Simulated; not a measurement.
The calculation used an electronic-structure code, DFT PBE, scalar-relativistic, plane waves, PAW. Settings: cutoff 420 eV, Γ-centred meshes spaced at most about 0.3 Å⁻¹, and about 0.25 Å⁻¹ or finer for metals (2π included), Gaussian smearing. No spin polarisation in the final relaxations.

All energies are static (0 K, no zero-point motion).

Two relaxed structures of InCu₂:

A. Space group P4/mmm (No. 123), tetragonal, a = 3.454 Å, c = 4.383 Å. In has 8 Cu at 2.79 Å and 4 In at 3.45 Å; Cu is surrounded by 4 Cu at 2.44 Å and 4 In at 2.79 Å.

B. Space group P6_3/mmc (No. 194), hexagonal, a = 4.479 Å, c = 5.360 Å. Around In lie 5 Cu at 2.59–2.68 Å and 6 Cu at 2.91 Å; Cu on a site of symmetry -6m2 has 5 In at 2.59–2.68 Å and 6 Cu at 2.91 Å; Cu on a site of symmetry -3m is surrounded by 2 Cu at 2.68 Å, 6 Cu at 2.91 Å and 6 In at 2.91 Å.

Question: Which would you expect to be lower, and how large is the difference?

Answer: B is lower, by 62 meV/atom. A has space group P4/mmm (No. 123), 17.4 Å³/atom and no gap on its mesh; B has the Ni2In type, space group P6_3/mmc (No. 194), 15.5 Å³/atom and no gap. Counting all near atoms (those within 1.25 times the shortest distance at each site; a plus sign parts nearer from farther groups; a slash parts the counts of unlike sites), A has In 8+4, Cu 4+4 and B has In 11, Cu 11/14. The denser one is the lower, and pressure would at first widen the difference. Even the lower one lies +0.09 eV/atom against the reference forms of the elements (uncorrected), so neither is stable at this level. Origin: A was invented; B is a cell as deposited in COD, relaxed.

Cells relaxed within their symmetry can be saddle points.

Timing: of two of the runs behind this (PBE cell relaxation; inputs of 3 to 6 atoms), the shorter took 72 s of wall time and the longer 3 min, on one thread of Intel Xeon at 2.7 GHz. Launch command: `dft run input.yaml --threads 1 --pin off --max-ram 2560MiB --backend cpu --events-out ev --progress --plain --runs-dir out`. The hosts were shared, and the program was a development build.
